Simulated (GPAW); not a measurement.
Cs2AgBiBr6:

```
CELL_PARAMETERS angstrom
0.00000 5.61610 5.61610
5.61610 0.00000 5.61610
5.61610 5.61610 0.00000
ATOMIC_POSITIONS crystal
Bi 0.00000 0.00000 0.00000
Cs 0.75000 0.75000 0.75000
Cs 0.25000 0.25000 0.25000
Ag 0.50000 0.50000 0.50000
Br 0.74945 0.74945 0.25055
Br 0.25055 0.25055 0.74945
Br 0.74945 0.25055 0.25055
Br 0.74945 0.25055 0.74945
Br 0.25055 0.74945 0.74945
Br 0.25055 0.74945 0.25055
```

| Property | Result |
| --- | --- |
| Program | GPAW 26.7.0 |
| Task | relaxation of cell and atoms |
| Functional | RPBE |
| Potentials or basis | the program's PAW data sets (release 1.2.1) made for this functional |
| Cutoff | 600 eV |
| Basis | pw |
| k mesh | 3 × 3 × 3 |
| Occupations | fermi-dirac, width 0.05 eV |
| Spin | no spin polarisation |

At the start: pressure 3.6 GPa; volume 35.43 Å³/atom.

Problem. How do energy, volume and symmetry change on relaxing?

Solution. Over 9 steps the energy falls by 52.5 meV/atom and the volume is 41.27 Å³/atom (+16.5 %); space group Fm-3m (No. 225, to 0.05 Å).

The path:
```csv
step,energy change (eV),largest force (eV/Å),pressure (GPa),volume (Å³)
1,0.0000,0.2414,3.56,354.27
2,-0.0307,0.1943,3.41,355.47
3,-0.2944,0.3647,1.46,375.20
4,-0.3258,0.4309,1.05,380.84
5,-0.3785,0.4599,0.46,391.00
6,-0.4374,0.3974,-0.02,401.65
7,-0.4990,0.2299,-0.25,411.29
8,-0.5238,0.0524,-0.14,413.93
9,-0.5255,0.0011,-0.04,412.72
```

Final structure:
```
Bi Cs Ag Br
1.0
     0.00000    5.90940    5.90940
     5.90940    0.00000    5.90940
     5.90940    5.90940    0.00000
Bi Cs Ag Br
1 2 1 6
Cartesian
  0.0000 0.0000 0.0000
  8.8641 8.8641 8.8641
  2.9547 2.9547 2.9547
  5.9094 5.9094 5.9094
  5.9094 5.9094 8.8955
  5.9094 5.9094 2.9233
  2.9233 5.9094 5.9094
  5.9094 8.8955 5.9094
  8.8955 5.9094 5.9094
  5.9094 2.9233 5.9094
```

Caveat: the real-space grid changes only in steps as the cell moves; the volume moved by over 15 % at a fixed basis, so the end points are rough.

Time and hardware: the RPBE cell relaxation behind this (10 atoms in its input) took 18 min of wall time on one thread of Arm Neoverse V1. The host was shared, so the time is rough.
